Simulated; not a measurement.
## MgTe, space group P6_3/mmc: the levels without and with spin-orbit coupling

Computed with the DFT code, driven from Python.

`run_soc.py`:
```python
'''What spin-orbit coupling does to the bands of MgTe.'''

import dft as az


def main() -> None:
    xtal = (
        az.Lattice.from_parameters(4.214294, 4.214294, 6.862112, alpha=90.0, beta=90.0, gamma=120.0)
        .atom('Mg', (0.0, 0.0, 0.5))
        .atom('Mg', (0.0, 0.0, 0.0))
        .atom('Te', (1 / 3, 2 / 3, 0.25))
        .atom('Te', (2 / 3, 1 / 3, 0.75))
    )

    setup = (
        xtal.calculation()
        .functional('lda')
        .kpoints(3, 3, 2, shift=0.5)
        .occupations('Fixed')
        .mixing('msr1', ndim=6, beta=0.2)
        .scf(tolerance=1e-06, extra_bands=8, self_checks='low')
        .band_table()
    )
    for label, variant in (('scalar-relativistic', setup), ('spin-orbit', setup.spin(soc=True))):
        r = variant.run().report
        zero = r['band_edges_ev'][0] if r.get('band_edges_ev') else r['fermi_energy_ev']
        near = [round(e - zero, 3) for e in r['eigenvalues_ev'][0] if abs(e - zero) < 2]
        print(label)
        print('  band edges (eV):', [round(e, 3) for e in r.get('band_edges_ev') or []] or 'none reported')
        print('  levels at k =', r['kpoints_frac'][0], 'within 2 eV of the zero:', near)


if __name__ == '__main__':
    main()
```

```console
$ python run_soc.py
DeckWarning: basis.ecutwfc = 420 eV, auto-derived from the records' recommended cutoffs: set by Mg (normal level)
DeckWarning: crystal.symmetry: narrowed to the stabiliser of the k-point mesh — unitary ops 24 → 8; excluded 16 operations that carry a point of the 3×3×2 mesh (shift [0.5, 0.5, 0.5]) off the mesh [...]
scalar-relativistic
  band edges (eV): [7.08, 8.959]
  levels at k = [0.16666666666666666, 0.16666666666666666, 0.25] within 2 eV of the zero: [-1.402, -0.895, -0.212]
DeckWarning: crystal.symmetry: narrowed to the stabiliser of the k-point mesh — unitary ops 24 → 8, anti-unitary 24 → 8; excluded 32 operations that carry a point of the 3×3×2 mesh (shift [0.5, 0.5, [...]
spin-orbit
  band edges (eV): [7.193, 8.96]
  levels at k = [0.16666666666666666, 0.16666666666666666, 0.25] within 2 eV of the zero: [-1.521, -1.521, -1.04, -1.04, -0.263, -0.263]
```
(Warnings from the package without file and line, shortened, repeats left out.)

What to keep in mind:
- These settings explore the input space; cutoff and mesh may be short of convergence.
- The computed bands are complete only to about 4.6 eV above the Fermi level.
- Energy and stress may still move on a finer k-point mesh.
- This mesh misses the zone centre, where many direct gaps lie, so the gap can be several times too large.
- The structure comes from a database of computed cells and needn't be a stable or known phase.
- Gaps and levels are Kohn-Sham values on a finite set of k-points.
- With spin-orbit coupling each level holds one electron and, with inversion or at time-reversal points, comes in pairs; a window in energy can cut a split set.
- Finished in 6 s on 1 thread of Arm Neoverse V1 (shared host), peak memory 0.54 GiB.

(Lines on the test bed's own set-up are left out of the output.)
